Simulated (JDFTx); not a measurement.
SnAs:

```xyz
2
Lattice="0.0000 2.8405 2.8405 2.8405 0.0000 2.8405 2.8405 2.8405 0.0000" Properties=species:S:1:pos:R:3 pbc="T T T"
Sn    0.0000    0.0000    0.0000
As    2.8405    2.8405    2.8405
```

| Item | Value |
| --- | --- |
| Program | JDFTx 1.7.0 (patched build) |
| Task | single point |
| Functional | PBE |
| Potentials or basis | PseudoDojo-SR-PBE-0.5-standard |
| Cutoff | 1143 eV |
| Density cutoff | 4572 eV |
| k mesh | 8 × 8 × 8 |
| Occupations | fermi-dirac, width 0.05 eV |
| Spin | no spin polarisation |

On this cell: pressure 5.0 GPa; largest force zero by symmetry; band gap on the k mesh none (metal or under the smearing width).

The same run follows on a disturbed copy (atoms moved at random, drawn with an rms of 0.05 Å):

```
CELL_PARAMETERS angstrom
0.00000 2.84050 2.84050
2.84050 0.00000 2.84050
2.84050 2.84050 0.00000
ATOMIC_POSITIONS crystal
Sn 0.01115 0.00113 0.99703
As 0.50723 0.49538 0.49176
```

Task: What does the disturbed cell give?

Result: The energy (extrapolated to zero smearing) moves by +1.2 meV/atom; pressure 5.1 GPa; largest force 0.098 eV/Å; band gap on the k mesh none (metal or under the smearing width).

Forces in eV/Å, atoms in the order of the input:
```
Sn  -0.062 -0.052 -0.054
As   0.062  0.052  0.055
```

Caveats: forces may be off by hundredths of an eV/Å (some runs).

Cost: of two timed runs behind this (PBE single point; inputs of 2 atoms), the shorter took 2.2 min of wall time and the longer 19 min, on one thread of Arm Neoverse V1. Launch command: `jdftx -c 1 -i SnAs.in -o SnAs.out`. The hosts were shared with other jobs, which can slow a run.
